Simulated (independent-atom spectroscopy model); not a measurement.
## K₂GeF₆: neutron scattering length density

Material: K₂GeF₆, density 3.457 g/cm³ (from a cell in the Crystallography Open Database). Computed from tabulated neutron scattering lengths and cross sections; absorption goes as the wavelength, and magnetic scattering is left out.

Input settings:

```yaml
task: "neutron"
elements: ["K", "Ge", "F"]
counts: [2, 1, 6]
density: 3.457   # g/cm^3
wavelength: 0.5   # A
hydrogen: "none present"
```

Wavelength 0.5 Å.

```
Scattering length density                                : 3.89 × 10⁻⁶ Å⁻²
Critical q                                               : 0.0140 Å⁻¹
Absorption coefficient                                   : 0.0141 cm⁻¹
Incoherent coefficient                                   : 0.00570 cm⁻¹
N × coherent cross section (no crystal structure)        : 0.282 cm⁻¹
1/e length, absorption and incoherent                    : 505 mm
X-ray scattering length density at Cu Kα (rₑNΣf₁, Henke) : 27.5 × 10⁻⁶ Å⁻²
```
